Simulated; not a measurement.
BaFeO3 under changes of volume

One of the cells (12.993 Å³/atom); the others are scaled copies at fixed shape and fractional positions:

```xyz
5
Lattice="4.0200 0.0000 0.0000 0.0000 4.0200 0.0000 0.0000 0.0000 4.0200" Properties=species:S:1:pos:R:3 pbc="T T T"
Ba    0.0000    0.0000    0.0000
Fe    2.0100    2.0100    2.0100
O     2.0100    0.0000    2.0100
O     0.0000    2.0100    2.0100
O     2.0100    2.0100    0.0000
```

* Program: an electronic-structure code
* Functional: PBEsol
* Potentials or basis: all-electron LAPW, scalar-relativistic
* Cutoff: 406 eV (chosen from the basis error)
* Basis error allowed: 0.001 eV/atom
* k mesh: 7 × 7 × 7
* Occupations: fermi-dirac, width 0.05 eV
* Spin: collinear spin, ferromagnetic start
* Starting moments: [0.0, 3.0, 0.0, 0.0, 0.0] μB

```tsv
volume (Å³/atom)	energy over the lowest point (meV/atom)	pressure (GPa)	moment (μB per cell)
12.213	0.00	-4.8	3.81
12.473	10.02	-7.6	3.83
12.733	24.31	-10.1	3.85
12.993	42.41	-12.3	3.86
13.253	63.92	-14.2	3.87
13.513	?	?	?
13.773	115.67	-17.4	3.90
```

Q: What does the run at 13.513 Å³/atom give?

A: Energy over the lowest point 88.47 meV/atom; pressure -15.9 GPa; moment 3.88 μB per cell.

Worked out: A Birch-Murnaghan fit of order 3 (a polynomial in V^(-2/3)) to the other rows has no minimum within the range. It gives 88.45 meV/atom at 13.513 Å³/atom, against the run's 88.47, and -dE/dV = -16.0 GPa, against -15.9. A straight line through the other rows of the moment, of slope 0.0555 μB per Å³/atom, gives 3.89 μB, against the run's 3.88.

Energies are extrapolated to zero smearing.

Caveats: a cell with one magnetic atom can't hold antiferromagnetic order, which such compounds often take.

Timing: 7 timed runs behind this (PBEsol single point; inputs of 5 atoms) took 31 to 35 s of wall time each (median 33 s), on 4 threads of Intel Xeon at 2.5 GHz (Skylake/Cascade Lake). Launch command: `dft run input.yaml --threads 4 --pin off --max-ram 14336MiB --backend cpu --events-out ev --progress --plain --runs-dir out`. The hosts were shared, and the program was a development build.
